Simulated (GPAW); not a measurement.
# Sn2Ir (Fm-3m) in GPAW: further runs

The runs below take Sn2Ir through optical spectrum, with LDA, AM05, RPBE, PBEsol, PBE.

Everything below comes from runs of GPAW 26.7.0. Logs are shortened: lines on timing, memory, paths and dates and some standing lists are left out, and cuts for length are marked. The log counts tension as positive stress, the text compression.

### Step 1. The crystal as given

It takes space group Fm-3m (No. 225, cubic). The conventional cell has a = 6.338 Å, b = 6.338 Å, c = 6.338 Å, α = 90.00°, β = 90.00°, γ = 90.00°. Ir (site symmetry m-3m) has 8 Sn at 2.74 Å as nearest neighbours. Sn (site symmetry -43m) is surrounded by 4 Ir at 2.74 Å.

### Step 2. Optical spectrum, LDA

The input, run.py:

```python
from ase import Atoms
from ase.dft.bandgap import bandgap
from ase.io import write
from gpaw import GPAW, PW
from gpaw.response.df import DielectricFunction

atoms = Atoms(['Ir', 'Sn', 'Sn'],
              cell=[[0.0, 3.169, 3.169],
                    [3.169, 0.0, 3.169],
                    [3.169, 3.169, 0.0]],
              scaled_positions=[[0.0, 0.0, 0.0],
                                [0.75, 0.75, 0.75],
                                [0.25, 0.25, 0.25]],
              pbc=True)

calc = GPAW(mode=PW(400),
            xc='LDA',
            kpts={'size': (6, 6, 6), 'gamma': True},
            occupations={'name': 'fermi-dirac', 'width': 0.05},
            nbands=36,
            convergence={'density': 1e-06},
            maxiter=150,
            txt='gpaw.txt')
atoms.calc = calc
energy = atoms.get_potential_energy()
calc.write('gs.gpw')
write('result.traj', atoms)
print(f'Energy: {energy:.6f} eV')
print('Fermi level:', round(calc.get_fermi_level(), 4), 'eV')
print(f'Gap: {bandgap(calc)[0]:.4f} eV, direct: {bandgap(calc, direct=True)[0]:.4f} eV')

dense = calc.fixed_density(kpts={'size': (14, 14, 14), 'gamma': True},
                           nbands=58, convergence={'bands': 52, 'eigenstates': 1e-7},
                           update_fermi_level=True, txt='dense.txt')
dense.write('dense.gpw', mode='all')

df = DielectricFunction('dense.gpw', frequencies={'type': 'nonlinear', 'domega0': 0.05, 'omega2': 10},
                        eta=0.1, ecut=50, nbands=52, rate='eta', txt='df.txt')
for direction in ['x']:
    df.get_dielectric_function(xc='RPA', direction=direction, filename=f'df_{direction}.csv')
```

Potentials or basis: the program's PAW data sets (release 1.2.1) made for this functional, pw.

Started as:

```bash
OMP_NUM_THREADS=1 python run.py
```

gpaw.txt:

```text
__  _  _
 | _ |_)|_||  |
 |__||  | ||/\| - 26.7.0

Input parameters:
  mode=PW(ecut=400.0),
  convergence={'density': 1e-06},
  kpts=MonkhorstPack(size=(6, 6, 6), gamma=True),
  maxiter=150,
  nbands=36,
  occupations=Occupations(name='fermi-dirac', width=0.05),
  xc=XC(name='LDA')

Diagonalizing LCAO Hamiltonian
Converting LCAO to pw mode

                      Sn

            Sn

       Ir

Atoms  # Å, Bohr magnetons
|   | symbol |        x |        y |        z |    initial magnetic moments |
|---|--------|----------|----------|----------|-----------------------------|
| 0 |     Ir | 0.000000 | 0.000000 | 0.000000 | ( 0.0000,  0.0000,  0.0000) |
| 1 |     Sn | 4.753500 | 4.753500 | 4.753500 | ( 0.0000,  0.0000,  0.0000) |
| 2 |     Sn | 1.584500 | 1.584500 | 1.584500 | ( 0.0000,  0.0000,  0.0000) |

Unit cell  # Å
| periodic |        x |        y |        z |  lengths |    angles |
|----------|----------|----------|----------|----------|-----------|
|      yes | 0.000000 | 3.169000 | 3.169000 | 4.481643 | 60.000000 |
|      yes | 3.169000 | 0.000000 | 3.169000 | 4.481643 | 60.000000 |
|      yes | 3.169000 | 3.169000 | 0.000000 | 4.481643 | 60.000000 |

Number of symmetries: 48
Symmetry operations  # r_c * U_cc + t_c -> r_c
|    | kind |            matrix            |
|----|------|------------------------------|
|  0 |  σ   |  1, 0, 0,  1, 0,-1,  1,-1, 0 |
|  1 |  C2  |  1, 0, 0,  1,-1, 0,  1, 0,-1 |
|  2 |  E   |  1, 0, 0,  0, 1, 0,  0, 0, 1 |
|  3 |  σ   |  1, 0, 0,  0, 0, 1,  0, 1, 0 |
|  4 |  C4  |  1, 0,-1,  1, 0, 0,  1,-1, 0 |
|  5 |  S6  |  1, 0,-1,  1,-1, 0,  1, 0, 0 |
|  6 |  σ   |  1, 0,-1,  0, 1,-1,  0, 0,-1 |
|  7 |  C3  |  1, 0,-1,  0, 0,-1,  0, 1,-1 |
|  8 |  S6  |  1,-1, 0,  1, 0, 0,  1, 0,-1 |
|  9 |  C4  |  1,-1, 0,  1, 0,-1,  1, 0, 0 |
| 10 |  C3  |  1,-1, 0,  0,-1, 1,  0,-1, 0 |
| 11 |  σ   |  1,-1, 0,  0,-1, 0,  0,-1, 1 |
| 12 |  σ   |  0, 1, 0,  1, 0, 0,  0, 0, 1 |
| 13 |  C4  |  0, 1, 0,  0, 1,-1, -1, 1, 0 |
| 14 |  C3  |  0, 1, 0,  0, 0, 1,  1, 0, 0 |
| 15 |  S6  |  0, 1, 0, -1, 1, 0,  0, 1,-1 |
| 16 |  C2  |  0, 1,-1,  1, 0,-1,  0, 0,-1 |
| 17 |  σ   |  0, 1,-1,  0, 1, 0, -1, 1, 0 |
| 18 |  S4  |  0, 1,-1,  0, 0,-1,  1, 0,-1 |
| 19 |  C4  |  0, 1,-1, -1, 1, 0,  0, 1, 0 |
| 20 |  C3  |  0, 0, 1,  1, 0, 0,  0, 1, 0 |
| 21 |  σ   |  0, 0, 1,  0, 1, 0,  1, 0, 0 |
| 22 |  S6  |  0, 0, 1,  0,-1, 1, -1, 0, 1 |
| 23 |  C4  |  0, 0, 1, -1, 0, 1,  0,-1, 1 |
| 24 |  S4  |  0, 0,-1,  1, 0,-1,  0, 1,-1 |
| 25 |  C3  |  0, 0,-1,  0, 1,-1,  1, 0,-1 |
| 26 |  C2  |  0, 0,-1,  0,-1, 0, -1, 0, 0 |
| 27 |  S6  |  0, 0,-1, -1, 0, 0,  0,-1, 0 |
| 28 |  S4  |  0,-1, 1,  1,-1, 0,  0,-1, 0 |
| 29 |  C4  |  0,-1, 1,  0, 0, 1, -1, 0, 1 |
| 30 |  C2  |  0,-1, 1,  0,-1, 0,  1,-1, 0 |
| 31 |  σ   |  0,-1, 1, -1, 0, 1,  0, 0, 1 |
| 32 |  C3  |  0,-1, 0,  1,-1, 0,  0,-1, 1 |
| 33 |  S6  |  0,-1, 0,  0, 0,-1, -1, 0, 0 |
| 34 |  S4  |  0,-1, 0,  0,-1, 1,  1,-1, 0 |
| 35 |  C2  |  0,-1, 0, -1, 0, 0,  0, 0,-1 |
| 36 |  C2  | -1, 1, 0,  0, 1, 0,  0, 1,-1 |
| 37 |  S6  | -1, 1, 0,  0, 1,-1,  0, 1, 0 |
| 38 |  S4  | -1, 1, 0, -1, 0, 1, -1, 0, 0 |
| 39 |  C3  | -1, 1, 0, -1, 0, 0, -1, 0, 1 |
| 40 |  S6  | -1, 0, 1,  0, 0, 1,  0,-1, 1 |
| 41 |  C2  | -1, 0, 1,  0,-1, 1,  0, 0, 1 |
| 42 |  C3  | -1, 0, 1, -1, 1, 0, -1, 0, 0 |
| 43 |  S4  | -1, 0, 1, -1, 0, 0, -1, 1, 0 |
| 44 |  C2  | -1, 0, 0,  0, 0,-1,  0,-1, 0 |
| 45 |  i   | -1, 0, 0,  0,-1, 0,  0, 0,-1 |
| 46 |  σ   | -1, 0, 0, -1, 1, 0, -1, 0, 1 |
| 47 |  C2  | -1, 0, 0, -1, 0, 1, -1, 1, 0 |

BZ-sampling:
  Number of BZ points: 216
  Number of IBZ points: 16

  Monkhorst-Pack size: [6, 6, 6]
  Monkhorst-Pack shift: [0.08333333333333333, 0.08333333333333333, 0.08333333333333333]

K-points  # in reciprocal-cell coordinates
|     |                                coordinates |     weight |
|-----|--------------------------------------------|------------|
|   0 | (  0.00000000,   0.00000000,   0.00000000) | 0.00462963 |
|   1 | (  0.16666667,   0.16666667,   0.00000000) | 0.02777778 |
|   2 | (  0.16666667,   0.16666667,   0.16666667) | 0.03703704 |
|   3 | (  0.33333333,   0.16666667,   0.16666667) | 0.05555556 |
|   4 | (  0.33333333,   0.33333333,  -0.33333333) | 0.05555556 |
|   5 | (  0.33333333,   0.33333333,   0.00000000) | 0.02777778 |
|   6 | (  0.33333333,   0.33333333,   0.16666667) | 0.11111111 |
|   7 | (  0.33333333,   0.33333333,   0.33333333) | 0.03703704 |
|   8 | (  0.50000000,   0.33333333,  -0.33333333) | 0.11111111 |
|   9 | (  0.50000000,   0.33333333,  -0.16666667) | 0.05555556 |
| ... |                                            |            |
|  15 | (  0.50000000,   0.50000000,   0.50000000) | 0.01851852 |

Plane wave coefficients: 1173
Cutoff: 400.0 eV

Spin-components: 1 (collinear spins)
Bands:           36
Projectors:      18
Spin-degeneracy: 2
Datatype:        complex128

Parallelization:
  kpt:    1
  domain: 1
  band:   1

Density:
  Valence electrons: 43.0
  Components: 1
  Grid points: [21 21 21]
  Charge: 0.0  # |e|

Potential:
  Grid points: [21 21 21]

species:
  Ir:
    name:    Iridium
    Z:       77.0
    valence: 15
    core:    62
    charge:  0.0  # [|e|]
    compensation charges:
      type: gauss
      rc: 0.40  # [Å]
      lmax: 2
    cutoffs:
      filter: 2.40  # [Å]
      core: 2.36  # [Å]
    projectors
    | kind |    occ | energy [eV] | rcut [Å] |
    |------|--------|-------------|----------|
    |   6s |  2.000 |      -6.559 |    1.296 |
    |   5p |  6.000 |     -54.966 |    1.328 |
    |   6p |  0.000 |      -1.355 |    1.328 |
    |   5d |  7.000 |      -7.377 |    1.286 |
    |    s |        |      20.652 |    1.296 |
    |    d |        |      19.835 |    1.286 |

    Using partial waves for Ir as LCAO basis

  Sn:
    name:    Tin
    Z:       50.0
    valence: 14
    core:    36
    charge:  0.0  # [|e|]
    compensation charges:
      type: gauss
      rc: 0.38  # [Å]
      lmax: 2
    cutoffs:
      filter: 2.23  # [Å]
      core: 2.35  # [Å]
    projectors
    | kind |    occ | energy [eV] | rcut [Å] |
    |------|--------|-------------|----------|
    |   5s |  2.000 |     -10.799 |    1.201 |
    |   5p |  2.000 |      -3.869 |    1.270 |
    |   4d | 10.000 |     -25.910 |    1.185 |
    |    s |        |      16.413 |    1.201 |
    |    p |        |      23.342 |    1.270 |
    |    d |        |       1.302 |    1.185 |

    Using partial waves for Sn as LCAO basis

Reference energy: -819943.411584  # eV

eigensolver:
  PPCG
  Converge bands: occupied
  niter=2

density mixing:
  MSR1-Mixer
  Pratt-step length: 0.05
  Maximum mixing coefficient: 0.75
  Old densities: 10
  SVD Regularization: 0.005
  Good broyden scale: 1.0
  Trust region scale: 1.0
  Backstep threshold: 4.0
  History deletion threshold: 6.0
  Fourier metric: weight=20.0, sigma=0.015

occupation numbers:
  Fermi-Dirac:
    width: 0.0500  # eV

poisson solver:
  ecut: 3200.0  # eV

xc functional:
  name: None

convergence criteria:
- Maximum integral of absolute [dens]ity change: 1e-06 electrons / valence electron
- Maximum [total energy] change in last 3 cyles: 0.0005 eV / valence electron
- Maximum integral of absolute [eigenst]ate change: 4e-08 eV^2 / valence electron
maximum number of iterations: 150

SCF iterations
|iter     | |      energy | eigst |  dens |
|---------|-|-------------|-------|-------|
|iter:   1| |  -21.735421 | +0.13 |       |
|iter:   2| |  -21.529373 | -1.77 | -1.27 |
|iter:   3| |  -20.999089 | -2.11 | -1.34 |
|iter:   4| |  -20.936253 | -3.17 | -1.66 |
|iter:   5| |  -20.926893 | -3.27 | -1.95 |
|iter:   6| |  -20.927978c| -4.37 | -2.54 |
|iter:   7| |  -20.928202c| -4.97 | -2.98 |
|iter:   8| |  -20.928209c| -6.61 | -3.89 |
|iter:   9| |  -20.928210c| -7.85c| -4.56 |
|iter:  10| |  -20.928210c| -8.32c| -5.28 |
|iter:  11| |  -20.928210c| -9.02c| -6.32c|

Converged in 11 steps
Energy contributions relative to reference atoms: (reference = -819943.411584)

Energy contributions:
  Kinetic:          21.410538
  Coulomb:         -17.611187
  Zero:             -0.184490
  External:          0.000000
  Xc:              -24.534180
  Entropy:          -0.017783
  Spinorbit:         0.000000
  ----------------------------
  Free energy:     -20.937101
  Extrapolated:    -20.928210

dipole moment: (-22.868546, -22.868546, -22.868546)  # |e|*Ang

Fermi level: 8.973
Eigenvalues  # (at kpt = [0.000, 0.000, 0.000])
| band index |      eig [eV] | occ [0-2] |
|------------|---------------|-----------|
|          0 |       -39.578 |     2.000 |
|        ... |               |           |
|         12 |       -12.011 |     2.000 |
|         13 |        -2.628 |     2.000 |
|         14 |         4.558 |     2.000 |
|         15 |         4.558 |     2.000 |
|         16 |         4.558 |     2.000 |
|         17 |         6.582 |     2.000 |
[... 8 lines left out ...]
|         26 |        13.575 |     0.000 |
|         27 |        13.575 |     0.000 |
|        ... |               |           |
|         35 |        26.125 |     0.000 |

No gap
No difference between direct/indirect transitions
# Writing to gs.gpw (mode='')
```

Wall time 4.3 min (1 thread of Arm Neoverse V1, shared host); peak memory 0.5 GiB.

Results:

| Property | Result |
| --- | --- |
| Free energy | -20.9371 eV |
| Band gap on the k mesh | none (metal or under the smearing width) |

Dielectric function (mean over the directions given):
```
energy (eV)  real part  imaginary part
       0.41    -149.08          114.67
       1.04     -14.28           31.28
       1.66      -7.33           14.74
       2.30      -0.90           12.70
       2.91      -0.59           12.86
       3.56      -0.63            9.23
       4.16       1.81            8.49
       4.79       4.32           10.65
       5.53      -5.67           13.59
       6.15      -5.74            7.85
       6.79      -4.29            5.59
       7.38      -4.06            4.28
       8.07      -3.48            3.23
       8.71      -2.57            2.27
       9.27      -2.18            2.03
      10.06      -1.84            1.51
      10.67      -1.49            1.34
      11.31      -1.26            0.92
      11.96      -0.90            0.90
      12.53      -0.67            0.93
      13.24      -0.64            0.80
      13.85      -0.44            0.79
      14.61      -0.44            0.66
      15.26      -0.30            0.53
      15.94      -0.18            0.49
      16.64      -0.09            0.44
      17.36      -0.03            0.32
      18.12       0.11            0.31
      18.90       0.21            0.25
      19.87       0.33            0.22
```

Caveat: the intraband term hangs on this k mesh; the long-wavelength limit can be off by several per cent where d states take part; independent-particle spectra lack excitons. Spin-orbit coupling is left out, which matters for the levels of Ir.

(Part 1 of 3 ends here.)
